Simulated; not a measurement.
Set up this calculation, as the native input.

```
Task                : single point
Functional          : PBE
Potentials or basis : built-in PAW
Cutoff              : 420 eV (not typed: the program's choice for these potentials)
k mesh              : 8 × 8 × 8
Occupations         : fermi-dirac, width 0.05 eV
Spin                : no spin polarisation
```

The system is BaO.

```
Ba O
1.0
     0.00000    2.75000    2.75000
     2.75000    0.00000    2.75000
     2.75000    2.75000    0.00000
Ba O
1 1
Direct
  0.00000 0.00000 0.00000
  0.50000 0.50000 0.50000
```

One way to write it, as run:

input.yaml

```yaml
crystal:
  lattice:
    - [0.0, 2.75, 2.75]
    - [2.75, 0.0, 2.75]
    - [2.75, 2.75, 0.0]
  atoms:
    - { symbol: Ba, position: [0.0, 0.0, 0.0] }
    - { symbol: O, position: [0.5, 0.5, 0.5] }
hamiltonian:
  xc: pbe
  pseudopotentials: { kind: paw }
kpoints:
  mp_grid: { grid: [8, 8, 8] }
scf:
  occupations: { method: fermi_dirac, width: 0.05 }
output:
  forces: true
  stress: true
  eigenvalues: true
```

Potentials or basis: built-in PAW.

Command:

```console
$ dft run input.yaml --threads 2 --pin off --max-ram 5120MiB --backend cpu --events-out ev --progress --plain --runs-dir out
```

It gave:

```json
{
  "Pressure": "3.0 GPa",
  "Band gap on the k mesh": "1.97 eV, direct"
}
```

Caveat: spin-orbit coupling is left out, which moves the levels of the heavy elements.

It took 1.2 s on 2 threads of Arm Neoverse V2, on a shared host, peak memory 0.28 GiB.
